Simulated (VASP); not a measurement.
## K2TiCl6 under changes of volume

One of the cells (26.602 Å³/atom); the others are scaled copies at fixed shape and fractional positions:

```
CELL_PARAMETERS angstrom
0.00000 4.92842 4.92842
4.92842 0.00000 4.92842
4.92842 4.92842 0.00000
ATOMIC_POSITIONS crystal
Ti 0.00000 0.00000 0.00000
K 0.75000 0.75000 0.75000
K 0.25000 0.25000 0.25000
Cl 0.76000 0.76000 0.24000
Cl 0.24000 0.24000 0.76000
Cl 0.76000 0.24000 0.76000
Cl 0.24000 0.76000 0.76000
Cl 0.24000 0.76000 0.24000
Cl 0.76000 0.24000 0.24000
```

- Program: VASP 6.6.1
- Functional: PBE
- Potentials or basis: VASP PAW PBE potentials, release 64 (Ti_sv, K_sv, Cl)
- Cutoff: 520 eV
- k mesh: 5 × 5 × 5
- Occupations: fermi-dirac, width 0.05 eV
- Spin: no spin polarisation

| volume (Å³/atom) | energy over the lowest point (meV/atom) | pressure (GPa) | gap on the mesh (eV) | largest force (eV/Å) |
| --- | --- | --- | --- | --- |
| 24.515 | 27.13 | 4.0 | 2.15 | 0.582 |
| 25.037 | ? | ? | ? | ? |
| 25.559 | 7.50 | 2.0 | 2.09 | 0.175 |
| 26.602 | 0.00 | 0.3 | 2.03 | 0.174 |
| 27.123 | 0.05 | -0.4 | 2.00 | 0.329 |
| 27.645 | 2.29 | -1.1 | 1.97 | 0.473 |

Q: What does the run at 25.037 Å³/atom give?

A: Energy over the lowest point 15.63 meV/atom; pressure 2.9 GPa; gap on the mesh 2.12 eV; largest force 0.370 eV/Å.

Worked out: A Birch-Murnaghan fit of order 3 (a polynomial in V^(-2/3)) to the other rows has its minimum at 26.85 Å³/atom with B0 = V·E''(V) = 37 GPa and B' = 4.4 at fixed shape and positions, which overstates the stiffness. It gives 15.63 meV/atom at 25.037 Å³/atom, against the run's 15.63, and -dE/dV = 3.0 GPa, against 2.9. A straight line through the other rows of the gap, of slope -1.5 eV per unit of ln V, gives 2.12 eV, against the run's 2.12.

Energies are extrapolated to zero smearing.

Caveats: an odd mesh through Γ misses points on the zone boundary, where band edges often lie.

Run times: 6 timed runs behind this (PBE equation of state; inputs of 9 atoms) took 5.5 to 7.7 min of wall time each (median 5.8 min), on one MPI rank of AMD EPYC 7R43 (Zen 3). Launch command: `mpirun -np 1 vasp_std > vasp.out`. The hosts were shared, so the times are rough.
